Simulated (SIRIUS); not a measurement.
Runs of SIRIUS 7.12.0 on CuO (Tenorite). It takes space group Cc (No. 9, monoclinic). Conventional cell: a = 4.689 Å, b = 3.427 Å, c = 5.132 Å, α = 90.00°, β = 99.65°, γ = 90.00°. Cu (site symmetry 1) is surrounded by 4 O at 1.91 to 2.02 Å. Around O (site symmetry 1) lie 4 Cu at 1.91 to 2.02 Å. 

```tsv
level	k mesh	cutoff (eV)	muffin tin radii	basis cutoff (gk_cutoff)	cutoff of density and potential (pw_cutoff)	reference energy of the basis	mesh quality	gap on the mesh (eV)	largest force (eV/Å)
LDA	5 × 5 × 2	350	Cu 2.13, O 1.42 bohr	5.07 1/bohr	26 1/bohr	0.24 Ha	coarse	none	0.84
PW91	5 × 5 × 2	350	Cu 2.13, O 1.42 bohr	5.07 1/bohr	34 1/bohr	0.24 Ha	coarse	none	0.77
RPBE	5 × 5 × 2	350	Cu 2.13, O 1.42 bohr	5.07 1/bohr	26 1/bohr	0.24 Ha	coarse	none	0.78
PBEsol	5 × 5 × 2	350	Cu 2.13, O 1.42 bohr	5.07 1/bohr	26 1/bohr	0.24 Ha	coarse	none	0.79
revPBE	5 × 5 × 2	350	Cu 2.13, O 1.42 bohr	5.07 1/bohr	26 1/bohr	0.24 Ha	coarse	none	0.77
AM05	5 × 5 × 2	350	Cu 2.13, O 1.42 bohr	5.07 1/bohr	26 1/bohr	0.24 Ha	coarse	none	0.79
BLYP	5 × 5 × 2	350	Cu 2.13, O 1.42 bohr	5.07 1/bohr	26 1/bohr	0.24 Ha	coarse	none	0.80
PBEsol	10 × 10 × 5	365	Cu 2.08, O 1.39 bohr	5.18 1/bohr	27 1/bohr	0.23 Ha	not flagged	none	(a)
WC	5 × 5 × 2	350	Cu 2.13, O 1.42 bohr	5.07 1/bohr	26 1/bohr	0.24 Ha	coarse	none	0.79
```

Alike in all rows: task single point; potentials or basis all-electron FP-LAPW, apw+lo standard; no spin polarisation; cell as given; smearing fermi-dirac 0.05 eV.

Problem. Fill in the values left out.

Solution. (a) 0.76.

Caveats: some runs use coarse meshes; the run has no spin polarisation; semilocal functionals often make such compounds metallic where correlation or magnetic order opens a gap, which also shifts bond lengths.

A gap of «none» marks a metal or a gap under the smearing width.

Runs at the PBE level aren't shown here.

Timing: 9 timed runs behind this (inputs of 4 atoms) took 2 to 24 min of wall time each (median 2.2 min), on 1 to 2 threads of Arm Neoverse V2. Of these: WC single point, 2 min on 2 threads; LDA single point, 2.2 min on 2 threads; RPBE single point, 2.2 min on 2 threads; revPBE single point, 2.2 min on 2 threads; PW91 single point, 2.4 min on 2 threads; PBEsol single point (2 runs), 2.3 to 24 min each on 1 to 2 threads. This isn't a like-for-like benchmark. The hosts were shared with other jobs.
